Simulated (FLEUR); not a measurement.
The system is TiGa.

```xyz
2
Lattice="2.7960 0.0000 0.0000 0.0000 2.7960 0.0000 0.0000 0.0000 3.9529" Properties=species:S:1:pos:R:3 pbc="T T T"
Ga    0.0000    0.0000    0.0000
Ti    1.3980    1.3980    1.9764
```

The cell comes from a database or a generator and needn't be the stable form of this composition.

| Property | Result |
| --- | --- |
| Program | FLEUR MaX-R8.1 (patched build s14) |
| Task | single point |
| Functional | PBE |
| Potentials or basis | all-electron |
| Basis | FLAPW |
| Kmax | 3.8 1/bohr |
| k mesh | 9 × 9 × 7 |
| Occupations | fermi-dirac, width 0.05 eV |
| Spin | no spin polarisation |
| Gmax | 11.8 1/bohr |
| Muffin-tin radii | Ga 2.37, Ti 2.37 bohr |
| lmax | Ga 10, Ti 10 |
| Local orbitals a species | Ga 6, Ti 5 |
| Max iterations | 60 |
| Mixing factor | 0.05 |
| Mixer | Anderson |
| Mixer history | 15 |
| Density convergence | 1e-05 me/bohr^3 |

On this cell: largest force under 0.003 eV/Å; band gap on the k mesh none (metal or under the smearing width).

The same run follows on a disturbed copy (atoms moved at random, drawn with an rms of 0.05 Å):

```
CELL_PARAMETERS angstrom
2.79596 0.00000 0.00000
0.00000 2.79596 0.00000
0.00000 0.00000 3.95289
ATOMIC_POSITIONS crystal
Ga 0.99424 0.00648 0.99819
Ti 0.50032 0.51625 0.50440
```

Task: What changes?

Result: The energy (extrapolated to zero smearing) moves by +2.2 meV/atom; largest force 0.224 eV/Å; band gap on the k mesh none (metal or under the smearing width).

Forces in eV/Å, atoms in the order of the input:
```
Ga   0.070  0.112  0.181
Ti  -0.070 -0.112 -0.181
```

Timing: of two timed runs behind this (PBE single point; inputs of 2 atoms), the shorter took 58 s of wall time and the longer 11 min, on one thread of AMD EPYC 7B13 (Zen 3). Launch command: `inpgen -f crystal.txt -profile fastHighL; fleur`. The hosts were shared, so the times are rough.
